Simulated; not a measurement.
## Stress against strain in CuCl

```yaml
crystal:
  lattice:
    - [3.91000, 0.00000, 0.00000]
    - [-1.95500, 3.38616, 0.00000]
    - [0.00000, 0.00000, 6.42000]
  atoms:
    - { symbol: Cu, position: [0.33333, 0.66667, 0.00000] }
    - { symbol: Cu, position: [0.66667, 0.33333, 0.50000] }
    - { symbol: Cl, position: [0.33333, 0.66667, 0.38500] }
    - { symbol: Cl, position: [0.66667, 0.33333, 0.88500] }
```

Atom numbers follow the list: Cu1, Cu2, Cl3, Cl4.

The cell comes from COD entry 9008865, which wasn't checked; take it as a given geometry.

Theory: DFT, PBEsol, all-electron LAPW, scalar-relativistic.

Sampling and basis: a Γ-centred 12×12×7 k mesh, Fermi–Dirac smearing of 0.03 eV, basis error target 1 meV/atom, no spin polarisation.

The strain is applied along the Cartesian axes of the cell as listed (the other components stay zero). Fractional coordinates are held (clamped ions).

σ is the change of stress from the unstrained cell, whose pressure is -5.89 GPa (positive in compression); in σ tension is positive, so slopes are stress–strain coefficients at that pressure.

Only quantities that a quadratic follows smoothly over the whole series are listed; rougher ones are left out.

```tsv
εzz	σzz (GPa)	σxx (GPa)
-0.0300	-1.71	-0.44
-0.0100	-0.49	-0.13
0.0000	0.00	0.00
0.0100	0.42	0.12
0.0200	0.77	0.23
0.0300	1.06	0.33
```

(1) Fit the series and read off the stiffness at zero strain.

(2) One run, at εzz = -0.0200, is withheld. Predict its row.

Answers

(1) Least-squares fits y = p0 + p1 x + p2 x² to the rows give σzz (GPa): p1 = 46, p2 = -360; σxx (GPa): p1 = 12.8, p2 = -62. So C33 = 46 GPa and C13 = 13 GPa, for these axes.

(2) The fits give -1.07, -0.28; the run gave -1.05, -0.28.

Cost: 7 timed runs behind this (inputs of 4 atoms) took 92 s to 2.7 min of wall time each (median 2.5 min), on one thread of various Arm Neoverse and Intel Xeon processors. Launch command: `dft run input.yaml --threads 1 --pin off --max-ram 6144MiB --backend cpu --events-out ev --progress --plain --runs-dir out`. The hosts were shared with other jobs. The program was a development build.
